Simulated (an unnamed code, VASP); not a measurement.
**SiO2: VASP beside the unnamed code**

Aim: how closely do two programs agree when they are given the same cell, functional and k mesh?

Program: the unnamed code. Level of theory: plane waves, with VASP 6.6.1 beside it; single point at PBEsol, single point at LDA and zone-centre phonons at LDA. Results are calculated unless marked as measured.

## 1. Set-up

The structure is trigonal, space group P3_121 (No. 152). The conventional cell has a = 4.902 Å, b = 4.902 Å, c = 5.399 Å, α = 90.00°, β = 90.00°, γ = 120.00°. Nearest to Si lie 4 O at 1.61 to 1.62 Å. Nearest to O lie 2 Si at 1.61 to 1.62 Å. Farther neighbours and most contacts between anions are not listed.

## 2. The unnamed code: single point, PBEsol

The unnamed code runs on its default PAW (the set named soft_2) files.

With cell and atoms fixed, the geometry can't cause a difference; cores, projectors, grids and the points listed under the comparison can.

Input file input.yaml:

```yaml
crystal:
  lattice:
    - [4.9019, 0.0, 0.0]
    - [-2.45095, 4.24516993, 0.0]
    - [0.0, 0.0, 5.3988]
  atoms:
    - { symbol: Si, position: [0.4673, 0.0, 0.33333333] }
    - { symbol: Si, position: [0.0, 0.4673, 0.66666667] }
    - { symbol: Si, position: [0.5327, 0.5327, 0.0] }
    - { symbol: O, position: [0.413, 0.2711, 0.2172] }
    - { symbol: O, position: [0.7289, 0.1419, 0.55053333] }
    - { symbol: O, position: [0.8581, 0.587, 0.88386667] }
    - { symbol: O, position: [0.2711, 0.413, 0.7828] }
    - { symbol: O, position: [0.1419, 0.7289, 0.44946667] }
    - { symbol: O, position: [0.587, 0.8581, 0.11613333] }
hamiltonian:
  xc: pbesol
  pseudopotentials: { kind: paw }
kpoints:
  mp_grid: { grid: [6, 6, 4] }
scf:
  occupations: { method: gaussian, width: 0.05 }
  n_extra_bands: 6
output:
  forces: true
  stress: true
  eigenvalues: true
```

Run with:

```
$ dft run input.yaml --threads 4 --pin off --max-ram 9216MiB --backend cpu --events-out ev --progress --plain --runs-dir out
```

Numbers of over 12 decimals in the logs are rounded to 6 here.

What it wrote:

```text
scf.n_extra_bands = 6 over 24 filled bands (N_el = 48.0): the run solves 30 bands
Engine: dft, aarch64-unknown-linux-gnu
Pseudopotentials: kind: paw
Pseudopotential: Si, paw, valence charge 4, recommended cutoff 420 eV (normal), Si.paw
Pseudopotential: O, paw, valence charge 6, recommended cutoff 420 eV (normal), O.paw
Functional definition: PBEsol
  exchange = pbesol_x
  correlation = pbesol_c
Crystal: 9 atoms, lattice volume = 112.346 Å³
Basis set: ecut = 420 eV, 2197 PW (Γ), exchange–correlation on 72×72×80 points (8 copies of the dense FFT grid, shifted against one another)
Bands: 30, of which v1, the nominal top of the filled ones, is band 24 counted from 1 (23 counted from 0)
Symmetry: 6 space group operations
Space group: P3121 (ITA 152), of the structure as read, at distance tolerance 4.8e-5 Å
k-points: 24 of 144 (time reversal used)
Non-local potential: Si, projectors of the file, l = 0: 2, l = 1: 2, l = 2: 2
Non-local potential: O, projectors of the file, l = 0: 2, l = 1: 2, l = 2: 1
PAW form: soft (Blöchl's): semilocal exchange-correlation on the pseudo side does not see the compensation charge
PAW frozen core: Si, regenerated for the run's functional, and the local potential with it (the file was generated under x = pbe(κ = 0.804, μ = 0.219515), c = pbe(β = 0.066725))
PAW frozen core: O, regenerated for the run's functional, and the local potential with it (the file was generated under x = pbe(κ = 0.804, μ = 0.219515), c = pbe(β = 0.066725))
PAW one-centre angular grid: Si, 110 points (default); XC on 64 Gauss nodes
PAW one-centre angular grid: O, 110 points (default); XC on 64 Gauss nodes
Initial density: superposition of atomic densities (neutral atoms: chi_scale 0, normalization atom), corrected by the library's trained network
Initial wavefunctions: pseudopotential atomic-orbital guess
Functional: x = pbesol(κ = 0.804, μ = 0.123457), c = pbesol(β = 0.046)
SCF iter   1: F=—  HF=-5239.849166 eV  |F-HF|=—  |Δ(HF+E_count)|=         —  Δρ=1.21e-2  dr2=1.25e-1  ethr=1.77e-3  ⟨swp⟩=7.1  Hψ=3927  notcnv=0  defer=5
preconditioner: auto → Resta (q_TF=auto, 2.368 Å⁻¹)  ε∞=3.3  [insulator: Δε(μ)=5.762 eV  Ē_g=16.156 eV  σ=0.050 eV  W_gap=1.00  n_scr=22 (ndim 8)  ℏωp=24.3 eV  f_vac=0.107  D(μ)=0.00/eV (n_scr^D=0)  ε∞_Penn≈3.3]
SCF iter   2: F=—  HF=-5239.813407 eV  |F-HF|=—  |Δ(HF+E_count)|=   3.58e-2  Δρ=1.55e-3  dr2=1.11e-3  ethr=2.60e-4  ⟨swp⟩=2.1  Hψ=1436  notcnv=0  defer=39
SCF iter   3: F=—  HF=-5239.813871 eV  |F-HF|=—  |Δ(HF+E_count)|=   4.64e-4  Δρ=7.91e-4  dr2=4.47e-4  ethr=2.31e-6  ⟨swp⟩=2.4  Hψ=1232  notcnv=0  defer=39
SCF iter   4: F=—  HF=-5239.814092 eV  |F-HF|=—  |Δ(HF+E_count)|=   2.20e-4  Δρ=3.52e-4  dr2=9.70e-5  ethr=9.30e-7  ⟨swp⟩=1.0  Hψ=681  notcnv=0  defer=39
SCF iter   5: F=—  HF=-5239.814139 eV  |F-HF|=—  |Δ(HF+E_count)|=   4.71e-5  Δρ=7.40e-5  dr2=5.18e-6  ethr=2.02e-7  ⟨swp⟩=2.9  Hψ=1194  notcnv=0  defer=39
SCF iter   6: F=-5239.814144 eV  HF=-5239.814143 eV  |F-HF|=1.26e-7  |Δ(HF+E_count)|=   4.70e-6  Δρ=8.41e-6  dr2=8.99e-8  ethr=2.08e-10  ⟨swp⟩=9.5  Hψ=4073  notcnv=0
SCF 1 converged in 6 iterations: F = -5239.814144 eV  dr2 = 8.99e-8
  greatest PAW one-centre occupation: 0.862 electrons in one spin orbital (limit 2), on the O atom at site 8 (counted from 0), in its partial waves of l = 0
SCF converged after 6 iterations
Free energy (F): -5239.814144 eV
Harris-Foulkes:  -5239.814143 eV  (|F-HF|=1.26e-7)
Internal energy: -5239.814144 eV  (E = F + TS)
E sigma→0 (E₀):  -5239.814144 eV
Fermi energy:    5.454525 eV
--- Per-component energies (eV) ---
  E_band       = -205.670281
  E_kinetic    = 1205.978601
  E_local      = -2925.159346  (includes V_loc(G=0)·N_el)
  E_nonlocal   = 364.027238
  E_hartree    = 1043.377214
  E_xc         = -605.529404
  E_vxc        = -707.123045  (∫ρ·V_xc dr)
  E_paw        = -2418.247798  (= ΣΔE_a)
  E_vpaw       = -230.175779  (= ΣTr[D̂ρ^β])
  E_aug_tail   = 0.015606  (compensation charges beyond the density's cutoff)
  E_ewald      = -1904.582664
  E_core_change = 0.306409  (= ΣΔE_core)
  E_smearing   = -0.000000  (= −TS)
  E_closure    = -0.000000  (closes the sum)
  Σ components = -5239.814144   (vs F -5239.814144, Δ=0.00e0)
--- Forces (eV/Å), atoms counted from 1 ---
  atom   1  Si     0.15149430    -0.00000000     0.00000000
  atom   2  Si    -0.07574715     0.13119791    -0.00000000
  atom   3  Si    -0.07574715    -0.13119791     0.00000000
  atom   4  O     -0.23881231     0.06696510     0.04334771
  atom   5  O      0.06141267    -0.24030008     0.04334771
  atom   6  O      0.17739964     0.17333498     0.04334771
  atom   7  O      0.17739964    -0.17333498    -0.04334771
  atom   8  O     -0.23881231    -0.06696510    -0.04334771
  atom   9  O      0.06141267     0.24030008    -0.04334771
  max |Σ_I F_I| component: 2.08e-17 eV/Å
--- Stress (GPa, compression-positive) ---
        3.848748       0.000000       0.000000
        0.000000       3.848748       0.000000
        0.000000       0.000000       3.416756
  P = ⅓ Tr σ = 3.7048 GPa (37.048 kbar)
--- Band table (eV; the first three rows and the last of 24) ---
  k-point 0: bands = [... 20 lower, 1.4990, 1.7676, 2.2065, 2.2065, 8.3911, 11.6791, 11.6791, 12.2127, ... 2 higher]
  k-point 1: bands = [... 20 lower, 1.4187, 1.9285, 2.3018, 2.4134, 8.9986, 11.5055, 11.6628, 11.6660, ... 2 higher]
  k-point 2: bands = [... 20 lower, 1.2861, 2.2722, 2.2722, 2.4340, 10.3622, 10.3622, 11.4454, 12.0956, ... 2 higher]
  k-point 23: bands = [... 20 lower, 1.5791, 1.7555, 1.9300, 1.9300, 11.4292, 12.1534, 12.1534, 12.4797, ... 2 higher]
```

Run time: 2.3 s. Hardware: 4 threads of Arm Neoverse V1, shared host; peak memory 0.37 GiB.

The column dr2 measures how far the density is from self-consistency, as an energy; F and HF (Harris–Foulkes) agree once it is small.

The run ends at a pressure of 3.70 GPa, with forces up to 0.25 eV/Å.

## 3. VASP: single point, PBEsol

The same cell, functional, mesh and smearing now go to VASP, with its own data sets and cutoff.

Lines of VASP's logs that name or quote its potential files are left out.

Input file INCAR:

```
SYSTEM = SiO2
PREC = Accurate
ENCUT = 520
EDIFF = 1E-05
NELM = 100
ISMEAR = 0
SIGMA = 0.05
LREAL = .FALSE.
ALGO = Normal
GGA = PS
NBANDS = 33
LORBIT = 11
LWAVE = .FALSE.
LCHARG = .FALSE.
KPAR = 16
```

Input file POSCAR:

```
SiO2
1.0
    4.9019000000      0.0000000000      0.0000000000
   -2.4509500000      4.2451699300      0.0000000000
    0.0000000000      0.0000000000      5.3988000000
Si O
3 6
Direct
    0.4673000000      0.0000000000      0.3333333300
    0.0000000000      0.4673000000      0.6666666700
    0.5327000000      0.5327000000      0.0000000000
    0.4130000000      0.2711000000      0.2172000000
    0.7289000000      0.1419000000      0.5505333300
    0.8581000000      0.5870000000      0.8838666700
    0.2711000000      0.4130000000      0.7828000000
    0.1419000000      0.7289000000      0.4494666700
    0.5870000000      0.8581000000      0.1161333300
```

Input file KPOINTS:

```
Automatic mesh
0
Gamma
6 6 4
0 0 0
```

Potentials, in the order of the species: Si and O (PBE family, release 64).

Run with:

```
$ mpirun -np 16 vasp_std
```

What it wrote:

```text
[banner, memory and clock lines left out]
running   16 mpi-ranks, on    1 nodes
 distrk:  each k-point on    1 cores,   16 groups
 distr:  one band on    1 cores,    1 groups

 POSCAR found type information on POSCAR SiO
 POSCAR found :  2 types and       9 ions
|                                                                             |
|           W    W    AA    RRRRR   N    N  II  N    N   GGGG   !!!           |
|           W    W   A  A   R    R  NN   N  II  NN   N  G    G  !!!           |
|           W    W  A    A  R    R  N N  N  II  N N  N  G       !!!           |
|           W WW W  AAAAAA  RRRRR   N  N N  II  N  N N  G  GGG   !            |
|           WW  WW  A    A  R   R   N   NN  II  N   NN  G    G                |
|           W    W  A    A  R    R  N    N  II  N    N   GGGG   !!!           |
|                                                                             |
|     For optimal performance we recommend to set                             |
|       NCORE = 2 up to number-of-cores-per-socket                            |
|     NCORE specifies how many cores store one orbital (NPAR=cpu/NCORE).      |
|     This setting can greatly improve the performance of VASP for DFT.       |
|     The default, NCORE=1 might be grossly inefficient on modern             |
|     multi-core architectures or massively parallel machines. Do your        |
|     Unfortunately you need to use the default for GW and RPA                |
|     calculations (for HF NCORE is supported but not extensively tested      |
|     yet).                                                                   |
|                                                                             |

|                                                                             |
|               ----> ADVICE to this user running VASP <----                  |
|                                                                             |
|     You enforced a specific xc type in the INCAR file but a different       |
|     [... a line on the potential file left out ...]
|     I HOPE YOU KNOW WHAT YOU ARE DOING!                                     |
|                                                                             |

 LDA part: xc-table for (Slater+PW92), standard interpolation
 POSCAR, INCAR and KPOINTS ok, starting setup
 FFT: planning ... GRIDC
 FFT: planning ... GRID_SOFT
 FFT: planning ... GRID
 WAVECAR not read
 entering main loop
       N       E                     dE             d eps       ncg     rms          rms(c)
DAV:   1     0.276128416324E+03    0.27613E+03   -0.25337E+04  1584   0.135E+03
DAV:   2    -0.643908772053E+02   -0.34052E+03   -0.32907E+03  2021   0.307E+02
DAV:   3    -0.825114544333E+02   -0.18121E+02   -0.18044E+02  2015   0.754E+01
DAV:   4    -0.827099161096E+02   -0.19846E+00   -0.19826E+00  1968   0.885E+00
DAV:   5    -0.827129660007E+02   -0.30499E-02   -0.30486E-02  2000   0.108E+00    0.251E+01
DAV:   6    -0.740593433188E+02    0.86536E+01   -0.32249E+01  1879   0.303E+01    0.123E+01
DAV:   7    -0.739874458610E+02    0.71897E-01   -0.88525E-01  1976   0.468E+00    0.450E+00
DAV:   8    -0.739565083899E+02    0.30937E-01   -0.46325E-02  1936   0.163E+00    0.154E+00
DAV:   9    -0.739608705371E+02   -0.43621E-02   -0.17704E-02  1944   0.963E-01    0.332E-01
DAV:  10    -0.739624877677E+02   -0.16172E-02   -0.31354E-03  1936   0.295E-01    0.919E-02
DAV:  11    -0.739624652038E+02    0.22564E-04   -0.93268E-04  1984   0.176E-01    0.220E-02
DAV:  12    -0.739624682739E+02   -0.30701E-05   -0.36558E-05  1808   0.361E-02
   1 F= -.73962468E+02 E0= -.73962468E+02  d E =-.123217E-16
```

From OUTCAR (step 3):

```text
ion  position               nearest neighbor table
   1  0.467  0.000  0.333-   4 1.61   8 1.61   5 1.62   9 1.62   3 3.05   3 3.05   2 3.05   2 3.05

  LATTYP: Found a hexagonal cell.
 ALAT       =     4.9019000000
 C/A-ratio  =     1.1013688570

 Subroutine GETGRP returns: Found  6 space group operations
 (whereof  2 operations were pure point group operations)

The static configuration has the point symmetry C_2 .
 The point group associated with its full space group is D_3 .

 Found     24 irreducible k-points:

   k-points           NKPTS =     24   k-points in BZ     NKDIM =     24   number of bands    NBANDS=     33

   dimension x,y,z NGX =    36 NGY =   36 NGZ =   40
   dimension x,y,z NGXF=    72 NGYF=   72 NGZF=   80

   ENCUT  =  520.0 eV  38.22 Ry    6.18 a.u.   9.11  9.11 10.04*2*pi/ulx,y,z

   NELECT =      48.0000    total number of electrons

 k-points in reciprocal lattice and weights: Automatic mesh
   0.00000000  0.00000000  0.00000000       0.007
   0.16666667  0.00000000  0.00000000       0.042
   0.33333333  0.00000000  0.00000000       0.042
   0.50000000  0.00000000  0.00000000       0.021
   0.16666667  0.16666667  0.00000000       0.042
   0.33333333  0.16666667  0.00000000       0.083
   0.33333333  0.33333333  0.00000000       0.014
   0.00000000  0.00000000  0.25000000       0.014
   0.16666667  0.00000000  0.25000000       0.042
[...]
0.33333333  0.16666667  0.50000000       0.083
   0.33333333  0.33333333  0.50000000       0.014

 average (electrostatic) potential at core
       1 -86.0890       2 -86.0890       3 -86.0890       4 -72.2744       5 -72.2744
       6 -72.2744       7 -72.2744       8 -72.2744       9 -72.2744

 E-fermi :   1.3475

 k-point     1 :       0.0000    0.0000    0.0000
  band No.  band energies     occupation
    ...
     20       0.0530      2.00000
     21       0.0530      2.00000
     22       0.3212      2.00000
     23       0.7540      2.00000
     24       0.7540      2.00000
     25       6.9402      0.00000
     26      10.2108      0.00000
     27      10.2108      0.00000
     28      10.7498      0.00000
     29      10.7498      0.00000
    ...

 k-point     2 :       0.1667    0.0000    0.0000
  band No.  band energies     occupation
    ...
     20      -0.0059      2.00000
     21       0.0568      2.00000
     22       0.2388      2.00000
     23       0.8054      2.00000
     24       0.8413      2.00000
     25       7.3714      0.00000
     26      10.2139      0.00000
     27      10.2680      0.00000
     28      10.7467      0.00000
     29      10.8807      0.00000
    ...

 k-point     3 :       0.3333    0.0000    0.0000
  band No.  band energies     occupation
    ...
     20      -0.0444      2.00000
     21       0.0359      2.00000
     22       0.2406      2.00000
     23       0.8224      2.00000
     24       0.9727      2.00000
     25       8.3828      0.00000
     26      10.2702      0.00000
     27      10.3517      0.00000
     28      10.8476      0.00000
     29      11.2327      0.00000
    ...

  Total        3.1788601      3.1788601      2.8892665      0.0000000      0.0000000      0.0000000
  in kB       45.3341247     45.3341248     41.2041941      0.0000000      0.0000000      0.0000000
  external PRESSURE =      43.9574812 kB  Pullay stress =       0.0000000 kB

  energy-cutoff  :      520.00
  volume of cell :      112.35
      direct lattice vectors                 reciprocal lattice vectors
     4.901900000  0.000000000  0.000000000     0.204002530  0.117780915  0.000000000
    -2.450950000  4.245169930  0.000000000     0.000000000  0.235561831  0.000000000
     0.000000000  0.000000000  5.398800000     0.000000000  0.000000000  0.185226347

 POSITION                                       TOTAL-FORCE (eV/Angst)
 -----------------------------------------------------------------------------------
      2.29066      0.00000      1.79960         0.137720     -0.000000     -0.000000
     -1.14533      1.98377      3.59920        -0.068860      0.119269      0.000000
      1.30562      2.26140      0.00000        -0.068860     -0.119269      0.000000
      1.36003      1.15087      1.17262        -0.256523      0.078319      0.051548
      3.22521      0.60239      2.97222         0.060436     -0.261315      0.051548
      2.76761      2.49191      4.77182         0.196088      0.182996      0.051548
      0.31666      1.75326      4.22618         0.196088     -0.182996     -0.051548
     -1.09092      3.09430      2.42658        -0.256523     -0.078319     -0.051548
      0.77426      3.64278      0.62698         0.060436      0.261315     -0.051548
 -----------------------------------------------------------------------------------
    total drift:                                0.000031     -0.000006      0.000001

  FREE ENERGIE OF THE ION-ELECTRON SYSTEM (eV)
  ---------------------------------------------------
  free  energy   TOTEN  =       -73.9624682739 eV

  energy  without entropy=      -73.9624682739  energy(sigma->0) =      -73.96246827

 total charge
# of ion       s       p       d       tot
------------------------------------------
    1        0.653   1.019   0.000   1.672
    2        0.653   1.019   0.000   1.672
    3        0.653   1.019   0.000   1.672
    4        1.547   3.691   0.000   5.238
    5        1.547   3.691   0.000   5.238
    6        1.547   3.691   0.000   5.238
    7        1.547   3.691   0.000   5.238
    8        1.547   3.691   0.000   5.238
    9        1.547   3.691   0.000   5.238
--------------------------------------------------
tot         11.238  25.204   0.000  36.442

[... 3 further parts left out ...]
```

The run ends at a pressure of 4.40 GPa, with forces up to 0.27 eV/Å.

## 4. Comparison

Known differences besides the potentials themselves: the cutoff is 420 eV in the unnamed code and 520 eV in VASP; the unnamed code makes its cores anew for this functional, VASP keeps those of its PBE data sets; VASP leaves aspherical gradient terms in its spheres out (LASPH is not set), the unnamed code keeps them. Total energies have different zeros and are not compared.

Compared:

```tsv
quantity	unnamed code	VASP	difference
pressure (GPa)	3.70	4.40	-0.69
pressure without the unnamed code's Pulay correction (GPa)	3.05	4.40	-1.35
gap on the k mesh (eV)	5.873	5.872	+0.002
```

Forces (eV/Å; atoms numbered as in POSCAR):

```tsv
atom	unnamed code x, y, z	VASP x, y, z
Si1	0.151, 0.000, 0.000	0.138, 0.000, 0.000
Si2	-0.076, 0.131, 0.000	-0.069, 0.119, 0.000
Si3	-0.076, -0.131, 0.000	-0.069, -0.119, 0.000
O4	-0.239, 0.067, 0.043	-0.257, 0.078, 0.052
O5	0.061, -0.240, 0.043	0.060, -0.261, 0.052
O6	0.177, 0.173, 0.043	0.196, 0.183, 0.052
O7	0.177, -0.173, -0.043	0.196, -0.183, -0.052
O8	-0.239, -0.067, -0.043	-0.257, -0.078, -0.052
O9	0.061, 0.240, -0.043	0.060, 0.261, -0.052
```

The forces differ by 12 meV/Å r.m.s., which is 8.5 % of the r.m.s. force of 0.14 eV/Å (both taken over all components). A gap on the mesh is an upper bound, since the band edges may lie between its points. The unnamed code's pressure holds a Pulay correction of 0.65 GPa; VASP's holds none.

(Continued in part 2 of 2.)

[Lines on the potential files, build, host, timing and source positions are cut from VASP's logs without a mark.]

[Logs are printed without paths, hosts, clocks, repeated set-up lines and the standing remarks that a program may print on its own settings, such as how far it seeks lower states.]

[Hosts, paths, dates, database ids (printed as entryN), source tags and the programs' standing remarks are cut or masked in the printed files.]
